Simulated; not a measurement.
**All-electron card of AlRh**

```yaml
crystal:
  lattice:
    - [2.97732, 0.00000, 0.00000]
    - [0.00000, 2.97732, 0.00000]
    - [0.00000, 0.00000, 2.97732]
  atoms:
    - { symbol: Al, position: [0.00000, 0.00000, 0.00000] }
    - { symbol: Rh, position: [0.50000, 0.50000, 0.50000] }
```

Atoms are numbered in the order listed.

Structure from Materials Project entry mp-364 (possibly hypothetical), not relaxed further.

Methods: DFT, r2SCAN, all-electron LAPW, scalar-relativistic; DFT, r2SCAN, PAW with the program's default frozen-core files, scalar-relativistic.

For LAPW: a Γ-centred 11×11×11 k mesh, Fermi–Dirac smearing of 0.03 eV, basis error target 0.5 meV/atom, no spin polarisation. PAW takes a cutoff of 500 eV at this cell (files made with PBE, cores remade for this functional). The runs share mesh, smearing and spin set-up. Values come from LAPW unless marked.

| Property | Result |
| --- | --- |
| Löwdin charges (with 0.11 e of the cell spilling out of the atomic basis, so their sizes and signs hang on that basis) | Al1 0.02, Rh2 0.09 e |
| Volume per atom | 13.20 Å³ |

(1) Predict this quantity. Density of states at the Fermi level (0.2 eV bin).

(2) Band gap: what does the calculation give?

(3) Pressure at this cell: what does the calculation give?

(4) Give the computed value. Bader charges (from the PAW run).

## Answers

(1) 0.45 states/eV per cell.

(2) none: bands cross the Fermi level, a metal.

(3) 0.34 GPa.

(4) Al1 +2.09, Rh2 -2.09 e.

Cost: of two timed runs behind this (inputs of 2 atoms), the shorter took 16 s of wall time and the longer 19 s, on one thread (processor not recorded). Launch command: `dft run input.yaml --threads 1 --pin off --max-ram 2048MiB --backend cpu --events-out ev --progress --plain --runs-dir out`. The program was a development build.
